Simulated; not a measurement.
**A vibration from a frozen displacement in AlAs**

Theory: DFT PBE, scalar-relativistic, plane waves, PAW. Settings: plane waves to 420 eV, k-mesh 9×9×4 (Γ-centred), Gaussian smearing 0.05 eV. No spin polarisation. Energies are free energies at this smearing, counted from the undisturbed cell; pressure is positive in compression.

The starting cell (as given, not relaxed at this level; it stands at 2.1 GPa; this wurtzite form isn't the usual structure):

```
Al As
1.0
     4.00239    0.00000    0.00000
    -2.00120    3.46617    0.00000
     0.00000    0.00000    6.57780
Al As
2 2
Direct
  0.33333 0.66667 0.00068
  0.66667 0.33333 0.50068
  0.33333 0.66667 0.37532
  0.66667 0.33333 0.87532
```

Every As atom is moved by x along the Cartesian unit vector (0.000, 0.000, 1.000); the cell and all other atoms stay fixed. The cell's volume is 91.25 Å³; the moved atoms weigh 149.843 u together and the others 53.963 u.

```csv
x (Å),ΔE (meV/cell),total force on the moved atoms along the move (eV/Å),pressure (GPa)
-0.2000,445.32,4.9450,3.2998
-0.1500,236.76,3.4310,2.6997
-0.1000,99.02,2.1094,2.3219
-0.0500,22.91,0.9630,2.1320
0.0000,0.00,-0.0206,2.0997
0.0500,22.44,-0.8520,2.1963
0.1000,82.81,-1.5394,2.3953
0.1500,174.09,-2.0896,2.6737
0.1750,229.22,-2.3154,2.8359
0.2000,289.60,-2.5096,3.0102
```

Question: What frequency belongs to this motion?

Answer: The force constant is k = −dF/dx = 18.150 eV/Å², from the parabola through x = -0.0500, 0 and 0.0500. In every cell the moved atoms swing against the rest, so the mass is μ = m₁m₂/(m₁ + m₂) = 39.675 u, and ν̃ = 521.5 cm⁻¹ × √(|k|/μ) = 353 cm⁻¹, at this cell's pressure of 2.1 GPa. To first order in x, and within 1 %, the force on every atom lies along the move and, within each of the two groups, in proportion to the atom's mass, so this is itself a mode at the zone centre of this cell, taken without macroscopic field (the transverse frequency in a polar insulator).

Question: How far does the harmonic law reach?

Answer: At x = -0.200 Å, kx²/2 = 363.00 meV against the computed 445.32 meV (+22.7 %): the well stiffens in this direction at large amplitude.

Cost: 10 of the runs behind this (PBE single point; inputs of 4 atoms) took 4.5 to 5 s of wall time each (median 4.7 s), on one thread (processor not recorded). The program was a development build.
